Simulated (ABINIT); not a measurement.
Input of an ABINIT 10.8.3 (patched build) run:

Contents of run.abi:

```
ndtset 2

pp_dirpath "./"
pseudos "Ba.GGA_PBE-JTH.xml, O.GGA_PBE-JTH.xml"

acell 3*1.0 Angstrom
rprim
     3.8186334614     0.0000000000     0.0000000000
    -1.9093167307     3.3070335853     0.0000000000
     0.0000000000     0.0000000000     6.6541991900
ntypat 2
znucl 56 8
natom 4
typat 1 1 2 2
xred
     0.6666666667     0.3333333333     0.7500000000
     0.3333333333     0.6666666667     0.2500000000
     0.0000000000     0.0000000000     0.0000000000
     0.0000000000     0.0000000000     0.5000000000

ecut 28.0
pawecutdg 50.0

ixc -497498
usekden 1
pawxcdev 0

occopt 3
tsmear 0.05 eV

nstep 100

iomode 3
prtwf 0
prteig 0
prtebands 0
prtden1 1
prtkden1 1

kptopt1 1
ngkpt1 8 8 4
nshiftk1 1
shiftk1 0.0 0.0 0.0
nband1 20
tolvrs1 1.0e-7

iscf2 -2
getden2 1
getkden2 1
nband2 26
nbdbuf2 4
tolwfr2 1.0e-11
kptopt2 -7
ndivsm2 8
prteig2 1
kptbounds2
     0.0000000000     0.0000000000     0.0000000000
     0.5000000000     0.0000000000     0.0000000000
     0.3333333333     0.3333333333     0.0000000000
     0.0000000000     0.0000000000     0.0000000000
     0.0000000000     0.0000000000     0.5000000000
     0.5000000000     0.0000000000     0.5000000000
     0.3333333333     0.3333333333     0.5000000000
     0.0000000000     0.0000000000     0.5000000000
```

Potentials or basis: JTH PAW PBE v2.0.

Command:

```sh
$ abinit run.abi > log 2>&1
```

Question: Predict the pressure.

Answer: -0.4 GPa.

Question: Estimate the band gap on the k mesh.

Answer: 2.76 eV, indirect (least direct gap 2.83 eV).

Question: Predict the band gap along the path.

Answer: 2.76 eV, indirect (least direct gap 2.83 eV).

Levels at the corners of the path, in eV from the valence-band top:
```
point  band 13  band 14  band 15  band 16  band 17  band 18  band 19  band 20
    Γ    -1.00    -0.88    -0.88     0.00     3.72     4.27     4.56     5.60
    M    -1.15    -0.70    -0.29    -0.07     2.76     5.30     5.37     7.47
    K    -0.92    -0.82    -0.82    -0.70     4.46     4.46     6.51     7.25
    Γ    -1.00    -0.88    -0.88     0.00     3.72     4.27     4.56     5.60
    A    -0.97    -0.97    -0.97    -0.97     4.44     4.44     6.10     6.10
    L    -1.09    -1.09    -0.87    -0.87     4.09     4.09     5.90     5.90
    H    -0.88    -0.88    -0.12    -0.12     4.98     4.98     5.93     5.93
    A    -0.97    -0.97    -0.97    -0.97     4.44     4.44     6.10     6.10
```

Caveat: this set's barium file shifts pressures by 1.5 GPa and gaps by 0.1 eV against other sets; the PAW data sets were made with another functional, which shifts forces and pressure a little; spin-orbit coupling is left out, which moves the levels of the heavy elements. r2SCAN opens gaps a little over a GGA but as a rule still falls short of measured ones.

Run time: the r2SCAN band structure behind this (4 atoms in its input) took 12 min of wall time on one thread of Arm Neoverse V1. The host was shared, so the time is rough.
